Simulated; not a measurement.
## Ga$_{2}$Se$_{3}$: a faulty run and its cure

The input below was meant for crystalline Ga$_{2}$Se$_{3}$, with PBE, plane waves and PAW.

```yaml
crystal:
  lattice:
    - [3.33, -5.825, 0.0]
    - [3.33, 5.825, 0.0]
    - [-2.07131, 0.0, 6.32971]
  atoms:
    - { symbol: Ga, position: [0.2131, 0.7267, 0.9967] }
    - { symbol: Ga, position: [0.7267, 0.2131, 0.4967] }
    - { symbol: Ga, position: [0.5798, 0.4202, 0.0] }
    - { symbol: Ga, position: [0.4202, 0.5798, 0.5] }
    - { symbol: Se, position: [0.6161, 0.1017, 0.1073] }
    - { symbol: Se, position: [0.1017, 0.6161, 0.6073] }
    - { symbol: Se, position: [0.2504, 0.414, 0.1116] }
    - { symbol: Se, position: [0.414, 0.2504, 0.6116] }
    - { symbol: Se, position: [0.9481, 0.7895, 0.1368] }
    - { symbol: Se, position: [0.7895, 0.9481, 0.6368] }
basis:
  ecutwfc: 420
kpoints:
  mp_grid: { grid: [6, 6, 4] }
hamiltonian:
  xc: pbe
scf:
  occupations: { method: gaussian, width: 0.02 }
  max_iter: 12
  convergence: { dr2_threshold: "1e-19 eV" }
output:
  forces: true
  stress: true
  eigenvalues: true
```

Command:

```bash
dft run input.yaml --threads 2 --pin off --max-ram 5120MiB --backend cpu --events-out ev --progress --plain --runs-dir out
```

Output, shortened (HF is the Harris–Foulkes energy, dr2 the density residual in eV):

```text
Pseudopotential: Ga, paw, valence charge 13, recommended cutoff 420 eV (normal)
Pseudopotential: Se, paw, valence charge 16, recommended cutoff 420 eV (normal)
Crystal: 10 atoms, lattice volume = 245.558 Å³
Basis set: ecut = 420 eV, 4803 PW (Γ), exchange–correlation on 90×90×90 points (8 copies of the dense FFT grid, shifted against one another)
Bands: 89, of which v1, the nominal top of the filled ones, is band 74 counted from 1 (73 counted from 0)
Symmetry: 2 space group operations
Space group: Cc (ITA 9), of the structure as read, at distance tolerance 6.3e-5 Å
k-points: 47 of 144 (time reversal used)
Initial density: superposition of atomic densities, corrected by the library's trained network
SCF iter   1: HF=-47952.288934 eV  Δρ=8.60e-4  dr2=1.81e-3
SCF iter   2: HF=-47952.285507 eV  Δρ=6.86e-4  dr2=7.00e-4
SCF iter   3: HF=-47952.285482 eV  Δρ=2.97e-4  dr2=1.72e-4
automatic band count: iteration 3 solves 86 bands in place of 89: the levels show a gap, and the empty bands left out lie too high to hold charge; the band table lists the bands solved (type scf.n_extra_bands for more)
SCF iter   4: HF=-47952.285634 eV  Δρ=1.08e-4  dr2=2.97e-5
   ...
SCF iter  10: HF=-47952.285609 eV  Δρ=2.51e-7  dr2=2.25e-10
SCF iter  11: HF=-47952.285609 eV  Δρ=9.43e-8  dr2=2.34e-11
SCF iter  12: HF=-47952.285609 eV  Δρ=2.63e-8  dr2=2.43e-12
automatic band count: iteration 12 solves 89 bands in place of 86: the SCF can't look for a level among the bands left out, or has no iteration left to take one in, so it keeps every band
Error: did not converge after 12 iterations: dr2 = 2.43e-12 (threshold 1.00e-19), under the density mixer `msr1`, which `scf.mixing.algorithm: auto` chose by the deck's other keys (type `scf.mixing.algorithm: msr1` to keep it); raise `scf.max_iter`, which need not help a stalled SCF …
```

Problem. Name the fault and the cure.

Solution. The fault is an SCF threshold too tight for the iterations allowed. The residual can't fall so far within the iterations allowed. The cure is the default threshold.

Mended input, as a difference:

```diff
 scf:
-  max_iter: 12
-  convergence: { dr2_threshold: "1e-19 eV" }
```

With the mended input the run converges and gives a pressure of 3.04 GPa, a largest force of 0.484 eV/Å.

The mended run took 96 s on 2 threads of Intel(R) Xeon(R) Processor @ 2.50GHz (Skylake/Cascade Lake), on a shared host, peak memory 1 GiB.